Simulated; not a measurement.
## Ni: the effect of functional

Ni:

```xyz
1
Lattice="0.0000 1.7717 1.7717 1.7717 0.0000 1.7717 1.7717 1.7717 0.0000" Properties=species:S:1:pos:R:3 pbc="T T T"
Ni    0.0000    0.0000    0.0000
```

The cell isn't the ideal one: volume scaled by 1.06.

Alike in all runs:

```yaml
Program: an electronic-structure code
Task: single point
Potentials_or_basis: all-electron LAPW, scalar-relativistic
Basis_error_allowed: 0.001 eV/atom
k_mesh: 13 × 13 × 13
Occupations: fermi-dirac, width 0.05 eV
Spin: collinear spin, ferromagnetic start
Starting_moments: "[1.0] μB"
```

```csv
functional,cutoff,pressure (GPa),moment (μB)
LDA,306 eV (chosen from the basis error),?,?
PBEsol,305 eV (chosen from the basis error),-13.5,0.63
r2SCAN,305 eV (chosen from the basis error),-10.4,0.79
```

What does the run with functional LDA give?

Pressure -20.6 GPa; moment 0.63 μB.

Timing: 3 timed runs behind this needed 7.1 to 17 s of wall time each, on 2 threads of Intel Xeon Platinum 8488C (Sapphire Rapids). The hosts were shared, so the times are rough. The program was a development build.
